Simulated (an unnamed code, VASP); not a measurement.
## GaSb: VASP beside the unnamed code

```
CELL_PARAMETERS angstrom
-1.69191 2.58940 2.91993
1.65985 -2.58940 2.90269
1.69191 2.58940 -2.91993
ATOMIC_POSITIONS crystal
Ga 0.00118 0.03324 0.03206
Sb 0.49882 0.46676 0.96794
```

Alike in both runs: task single point; functional PBEsol; k mesh 14 × 14 × 14; occupations gaussian, width 0.1 eV; no spin polarisation.

|  | VASP | unnamed code |
| --- | --- | --- |
| version | VASP 6.6.1 | unnamed code |
| potentials or method | VASP PAW PBE potentials, release 64 (Ga_d, Sb) | scalar-relativistic, plane waves, PAW |
| plane-wave cutoff (eV) | 520 | 420 |
| valence electrons in the cell | 18 | 28 |

The unnamed code gave:

```
gap on the k mesh at the Fermi level (eV)       : none
pressure (GPa)                                  : -5.0
largest component of the traceless stress (GPa) : 0.51
rms of the force components (eV/Å)              : 0.017
```

Question: Estimate VASP's values.

Answer: gap on the k mesh at the Fermi level (eV): none; pressure (GPa): -4.9; largest component of the traceless stress (GPa): 0.54; rms of the force components (eV/Å): 0.017.

Atom by atom the forces differ by 0.001 eV/Å (rms over components). A gap of «none» marks a metal or a gap that the smearing closes. With one functional, cell and mesh, what is left measures potentials, basis and numerics. The two sets of potentials don't hold the same shells in valence.

Caveats: the PAW data sets were made with another functional, which shifts forces and pressure a little (VASP). The runs have no spin-orbit coupling, so splittings on Sb are missing.
